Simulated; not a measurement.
# CaPd, one cell by several methods

```
Ca Pd
1.0
     3.50569    0.00000    0.00000
     0.00000    3.50569    0.00000
     0.00000    0.00000    3.50569
Ca Pd
1 1
Direct
  0.00000 0.00000 0.00000
  0.50000 0.50000 0.50000
```

Atom numbers follow the list: Ca1, Pd2.

Structure from Materials Project entry mp-213 (possibly hypothetical), not relaxed further.

Spin polarisation is left out, and whether a magnetic state lies lower isn't shown here.

All numbers are computed: DFT, PBE, PAW with the program's default frozen-core files, scalar-relativistic; DFT, PBE, all-electron LAPW, scalar-relativistic.

For PAW: a Γ-centred 12×12×12 k mesh, Fermi–Dirac smearing of 0.05 eV, cutoff 420 eV, no spin polarisation. LAPW targets a basis error of 0.25 meV/atom. The runs share mesh, smearing and spin set-up. Plane-wave (PAW) pressures include the program's estimate of the Pulay term.

Stress and pressure are positive in compression.

Levels count from the Fermi level.

PAW results:

| quantity | PAW |
| --- | --- |
| pressure (GPa) | 1.58 |
| highest filled level at R (eV) | -1.374 |
| lowest empty level at R (eV) | 0.484 |
| highest filled level at X (eV) | -0.324 |
| lowest empty level at X (eV) | 2.282 |
| highest filled level at M (eV) | -1.401 |
| lowest empty level at M (eV) | 0.236 |

**Question.** What does all-electron LAPW give for the same quantities?

**Answer.** 
```
                      quantity    LAPW
                pressure (GPa)    1.56
highest filled level at R (eV)  -1.373
  lowest empty level at R (eV)   0.485
highest filled level at X (eV)  -0.324
  lowest empty level at X (eV)   2.284
highest filled level at M (eV)  -1.400
  lowest empty level at M (eV)   0.236
```

Run times: of two timed runs behind this (inputs of 2 atoms), the shorter took 5.6 s of wall time and the longer 28 s, on one thread (processor not recorded). The program was a development build.
